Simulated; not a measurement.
Crystal: MgTe.

```
Te Mg
1.0
     0.00000    2.97240    2.97240
     2.97240    0.00000    2.97240
     2.97240    2.97240    0.00000
Te Mg
1 1
Direct
  0.50000 0.50000 0.50000
  0.00000 0.00000 0.00000
```

The cell comes from a database or a generator and needn't be the stable form of this composition.

Base run:

| Item | Value |
| --- | --- |
| Program | unnamed code |
| Functional | RPBE |
| Potentials or basis | built-in PAW |
| Cutoff | 420 eV (not typed: the program's choice for these potentials) |
| k mesh | 8 × 8 × 8 |
| Occupations | fermi-dirac, width 0.05 eV |
| Spin | no spin polarisation |

Its results: band gap on the k mesh 0.56 eV, indirect (least direct gap 2.33 eV); pressure 2.1 GPa.

Question: The run is repeated on the same cell with these changes: functional from RPBE to r2SCAN; cutoff from 420 eV (not typed: the program's choice for these potentials) to 500 eV (not typed: the program's choice for these potentials). What comes out?

Answer: Band gap on the k mesh 1.00 eV, indirect (least direct gap 2.86 eV); pressure 0.1 GPa.

r2SCAN gives the wider gap, since meta-GGAs in the generalised Kohn-Sham scheme recover part of the derivative discontinuity.

Caveats: spin-orbit coupling is left out, which moves the levels of the heavy elements; the PAW data sets come from PBE, with cores solved anew for the run's functional, which leaves a small shift of forces and pressure.

Wall-clock times with 2 atoms in the input: RPBE band structure, 2.1 s; r2SCAN band structure, 6.9 s. They ran on 2 threads of Arm Neoverse V2. Launch command: `dft run input.yaml --threads 2 --pin off --max-ram 5632MiB --backend cpu --events-out ev --progress --plain --runs-dir out`. Each time covers all that its run computed. The hosts were shared with other jobs. The program was a development build.
